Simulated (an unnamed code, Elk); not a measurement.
## unnamed-code LAPW against Elk on LaAs

```yaml
crystal:
  lattice:
    - [0.00000, 3.06250, 3.06250]
    - [3.06250, 0.00000, 3.06250]
    - [3.06250, 3.06250, 0.00000]
  atoms:
    - { symbol: La, position: [0.00000, 0.00000, 0.00000] }
    - { symbol: As, position: [0.50000, 0.50000, 0.50000] }
```

Atom numbers follow the list: La1, As2.

The cell is COD entry 9008656, as deposited and not checked against the literature; nothing was relaxed.

No spin–orbit coupling, which matters for the heavy atoms here.

Methods: DFT, PBE, all-electron LAPW, scalar-relativistic (unnamed code); DFT, PBE, all-electron APW+lo, Dirac cores, scalar-relativistic bands (Elk 11.2.3 with local patches).

For LAPW: a Γ-centred 12×12×12 k mesh, Fermi–Dirac smearing of 0.05 eV, basis error target 1 meV/atom, no spin polarisation. Elk uses a Γ-centred 9×9×9 k mesh, Fermi–Dirac smearing of 0.0816 eV, R·Kmax = 8 on the mean sphere radius, lmax = 10; local orbitals for empty d or f shells were added to the species files.

Levels are in eV from the Fermi level of each run, named by the unnamed code's filling and matched by band index.

Question: Give the gap or its absence and band levels at some symmetry points as each program finds them.

Answer: Gap: none at this level of theory (metallic, semimetallic, or a small gap that the functional closes).
```json
{"quantity": "third level below zero at W (0.500, 0.250, 0.750)", "unnamed code": "-1.769", "Elk": "-1.786", "difference": "-0.017"}
{"quantity": "highest filled level at W (0.500, 0.250, 0.750)", "unnamed code": "-1.150", "Elk": "-1.166", "difference": "-0.016"}
{"quantity": "lowest empty level at W (0.500, 0.250, 0.750)", "unnamed code": "2.063", "Elk": "2.050", "difference": "-0.013"}
{"quantity": "third empty level at W (0.500, 0.250, 0.750)", "unnamed code": "2.701", "Elk": "2.691", "difference": "-0.010"}
{"quantity": "third level below zero at U (0.625, 0.250, 0.625)", "unnamed code": "-1.743", "Elk": "-1.760", "difference": "-0.017"}
{"quantity": "highest filled level at U (0.625, 0.250, 0.625)", "unnamed code": "-0.996", "Elk": "-1.012", "difference": "-0.016"}
{"quantity": "lowest empty level at U (0.625, 0.250, 0.625)", "unnamed code": "1.265", "Elk": "1.247", "difference": "-0.018"}
{"quantity": "third empty level at U (0.625, 0.250, 0.625)", "unnamed code": "2.579", "Elk": "2.569", "difference": "-0.010"}
{"quantity": "third level below zero at L (0.500, 0.500, 0.500)", "unnamed code": "-3.208", "Elk": "-3.226", "difference": "-0.018"}
{"quantity": "highest filled level at L (0.500, 0.500, 0.500)", "unnamed code": "-1.746", "Elk": "-1.762", "difference": "-0.016"}
{"quantity": "lowest empty level at L (0.500, 0.500, 0.500)", "unnamed code": "2.270", "Elk": "2.260", "difference": "-0.010"}
{"quantity": "third empty level at L (0.500, 0.500, 0.500)", "unnamed code": "2.536", "Elk": "2.530", "difference": "-0.006"}
```

Question: How closely do the listed levels (all under 8 eV) agree, and where least?

Answer: On average within 14 meV; the largest difference is 18 meV, for the third level below zero at L (0.500, 0.500, 0.500). Mesh, smearing or basis can differ between the runs, so the differences give a measure of numerical error and don't rank the programs.

Wall times with 2 atoms in the input: unnamed code, 9.5 s on one thread (processor not recorded). Some hosts were shared, and the unnamed code was a development build.
